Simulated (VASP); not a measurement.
The system is SrCu2As2.

```
CELL_PARAMETERS angstrom
-2.09277 2.09277 5.41093
2.09277 -2.09277 5.41093
2.09277 2.09277 -5.41093
ATOMIC_POSITIONS crystal
Sr 0.00000 0.00000 0.00000
As 0.37027 0.37027 0.00000
As 0.62973 0.62973 0.00000
Cu 0.75000 0.25000 0.50000
Cu 0.25000 0.75000 0.50000
```

The cell is a database's computed one.

| Quantity | Value |
| --- | --- |
| Program | VASP 6.6.1 |
| Task | relaxation of cell and atoms |
| Functional | PBEsol |
| Potentials or basis | VASP PAW PBE potentials, release 64 (Sr_sv, As, Cu) |
| Cutoff | 600 eV |
| k mesh | 7 × 7 × 7 |
| Occupations | fermi-dirac, width 0.05 eV |
| Spin | no spin polarisation |

At the start: pressure -1.8 GPa; volume 18.96 Å³/atom.

Where does the relaxation end?

Over 10 steps the energy falls by 3.3 meV/atom and the volume is 18.54 Å³/atom (-2.2 %); space group I4/mmm (No. 139, to 0.05 Å).

The path:
| step | energy change (eV) | largest force (eV/Å) | pressure (GPa) | volume (Å³) |
| --- | --- | --- | --- | --- |
| 1 | 0.0000 | 0.0006 | -1.76 | 94.79 |
| 2 | -0.0116 | 0.1219 | 0.68 | 91.96 |
| 3 | -0.0130 | 0.0915 | 0.11 | 92.62 |
| 4 | -0.0146 | 0.0543 | 0.08 | 92.60 |
| 5 | -0.0161 | 0.0609 | 0.02 | 92.51 |
| 6 | -0.0162 | 0.0343 | 0.05 | 92.53 |
| 7 | -0.0164 | 0.0245 | 0.01 | 92.63 |
| 8 | -0.0166 | 0.0084 | -0.10 | 92.81 |
| 9 | -0.0166 | 0.0162 | 0.15 | 92.58 |
| 10 | -0.0166 | 0.0026 | -0.01 | 92.71 |

Final structure:
```
CELL_PARAMETERS angstrom
-2.06027 2.06027 5.46008
2.06027 -2.06027 5.46008
2.06027 2.06027 -5.46008
ATOMIC_POSITIONS crystal
Sr 0.00000 0.00000 0.00000
As 0.37101 0.37101 0.00000
As 0.62899 0.62899 0.00000
Cu 0.75000 0.25000 0.50000
Cu 0.25000 0.75000 0.50000
```

Caveat: the PAW data sets were made with another functional, which shifts forces and pressure a little.

Cost: the PBEsol cell relaxation behind this (5 atoms in its input) took 27 min of wall time on one MPI rank of Intel Xeon Platinum 8488C (Sapphire Rapids). The command was `mpirun -np 1 vasp_std > vasp.out`. The host was shared with other jobs.
